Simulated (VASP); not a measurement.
KRuN:

```xyz
3
Lattice="2.8411 -1.6455 0.0000 2.8411 1.6455 0.0000 -1.8915 0.0000 5.6029" Properties=species:S:1:pos:R:3 pbc="T T T"
Ru    1.3714    0.0000    3.0563
K     5.1595    0.0000    0.3316
N     3.2698    0.0000    2.6240
```

The cell comes from a database or a generator and needn't be the stable form of this composition.

```yaml
Program: VASP 6.6.1
Task: single point
Functional: PBE
Potentials_or_basis: VASP PAW PBE potentials, release 64 (Ru_pv, K_sv, N)
Cutoff: 520 eV
k_mesh: 9 × 9 × 5
Occupations: fermi-dirac, width 0.05 eV
Spin: no spin polarisation
```

On this cell: pressure -0.9 GPa; largest force 0.164 eV/Å; band gap on the k mesh 0.59 eV, indirect (least direct gap 1.24 eV).

The same run follows on a disturbed copy (atoms moved at random, drawn with an rms of 0.05 Å):

```xyz
3
Lattice="2.8411 -1.6455 0.0000 2.8411 1.6455 0.0000 -1.8915 0.0000 5.6029" Properties=species:S:1:pos:R:3 pbc="T T T"
Ru    1.3560    0.0048    3.0329
K     5.1354    0.0284    0.3612
N     3.2967   -0.0098    2.6790
```

**Question.** What does the disturbed cell give?

**Answer.** The energy moves by +13.2 meV/atom; pressure 1.0 GPa; largest force 1.043 eV/Å; band gap on the k mesh 0.61 eV, indirect (least direct gap 1.16 eV).

Forces in eV/Å, atoms in the order of the input:
```
Ru   0.634 -0.250  0.790
K    0.024 -0.026 -0.140
N   -0.658  0.276 -0.650
```

Stress tensor (GPa, compression positive):
```
-0.34 -0.65  0.56
-0.65  2.82 -0.19
 0.56 -0.19  0.56
```

Caveats: an odd mesh through Γ misses points on the zone boundary, where band edges often lie.

Run times: of two timed runs behind this (PBE single point; inputs of 3 atoms), the shorter took 2.1 min of wall time and the longer 3.8 min, on one MPI rank of AMD EPYC 7R43 (Zen 3). Launch command: `mpirun -np 1 vasp_std > vasp.out`. The hosts were shared, so the times are rough.
